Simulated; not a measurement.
# Does Sr2SnO4 in I4/mmm form from SnO2 and SrO?

Plane-wave DFT with scalar-relativistic PAW potentials, cutoff 420 eV, Γ-centred meshes chosen by cell and gap, Gaussian smearing with energies taken to zero width. Every cell was relaxed (cell and atoms) in a run of its own, within the symmetry of its start. Functional: PBE.

The ternary relaxed to I4/mmm, 7 atoms in the computed cell, a = 4.114 Å, c = 12.664 Å; sites (symmetry × multiplicity) Sr 4mm × 4, Sn 4/mmm × 2, O 4mm × 4 + mmm. × 4.

Total energies hold large constants for each element; a whole number of eV per atom of each element is taken off below, which cancels in a balanced reaction.

| compound | lowest structure computed | structures tried | V (Å³/atom) | gap on mesh (eV) | E (eV per formula unit, common shift removed) |
| --- | --- | --- | --- | --- | --- |
| Sr2SnO4 | I4/mmm | 1 | 15.31 | 2.61 | -17.0147 |
| SnO2 | P4_2/mnm | 10 | 12.58 | 0.68 | -4.9846 |
| SrO | Fm-3m | 7 | 17.52 | 3.33 | -5.6287 |

Task: Balance the reaction and work out its energy at 0 K.

Result: The balance is SnO2 + 2 SrO → Sr2SnO4. ΔE = -0.773 eV per formula unit, -110 meV/atom, and the volume changes by -0.6 %. The ternary lies below these binaries, so it can form from them; whether it is stable also hangs on other ternaries and on other oxidation states, which this balance leaves out. Against the elements it is bound by 2.36 eV/atom, 21 times the size of this reaction energy: most of the binding is already in the binaries, and stability is decided by the small rest. A lower form of a binary that wasn't tried would raise the value, and a lower form of the ternary would lower it.

Timing: 6 timed runs behind this needed 2.9 to 39 s of wall time each (median 12 s), on 1 to 4 threads of Arm Neoverse N1 or Arm Neoverse V1 (where recorded). Some hosts were shared, and the program was a development build.
